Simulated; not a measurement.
Pt: comparing deformations

The calculation used DFT PBEsol, scalar-relativistic, plane waves, PAW. Settings: plane waves to 420 eV, k-mesh 24×24×14 (Γ-centred), Gaussian smearing 0.15 eV. Spin–orbit coupling is left out, which can shift energies with elements as heavy as these. No spin polarisation. Energies are free energies at this smearing, counted from the undisturbed cell; pressure is positive in compression.

Zero of the scan (relaxed at this level; with this scan's settings it stands at 0.1 GPa; this form isn't the usual structure):

```
Pt
1.0
     2.72517    0.00000    0.00000
    -1.36258    2.36007    0.00000
     0.00000    0.00000    4.70681
Pt
2
Direct
  0.66667 0.33333 0.75000
  0.33333 0.66667 0.25000
```

The cell is strained by ε times a Voigt pattern (xx, yy, zz, yz, xz, xy; engineering shear) with fractional coordinates fixed. τ = (1/V0) dE/dε comes from the stress tensor. Of each scan, only the three points used here are listed.

```
            pattern        ε  τ (GPa)
(1, -1, 0, 0, 0, 0)  -0.0100    -5.38
(1, -1, 0, 0, 0, 0)   0.0000     0.00
(1, -1, 0, 0, 0, 0)   0.0100     4.93
 (0, 0, 0, 1, 0, 0)  -0.0100   -0.219
 (0, 0, 0, 1, 0, 0)   0.0000    0.000
 (0, 0, 0, 1, 0, 0)   0.0100    0.219
```

**Question.** Which constants do the scans give, and which deformation costs least for the same size of strain tensor?

**Answer.** The slope dτ/dε at zero (parabola through three points) is pᵀCp: (1, -1, 0, 0, 0, 0) gives C11 + C22 − 2 C12 = 515 GPa; (0, 0, 0, 1, 0, 0) gives C44 = 21.9 GPa. The size of the strain tensor, ε:ε, is ε² times 2.0, 0.5. Per unit of it the stiffnesses are 258, 43.9 GPa, so (0, 0, 0, 1, 0, 0) is the softest of these: at ε:ε = (1 %)² the quadratic term costs 0.21 meV/atom against 1.22 for the stiffest. These are clamped-ion values.

Forces appear on the atoms along this scan, and letting them relax would lower the energy and soften the response. In a metal these slopes depend on the k mesh and the smearing.

Cost: 14 runs of about 16 core-minutes in all, on Arm Neoverse N1 (shared hosts).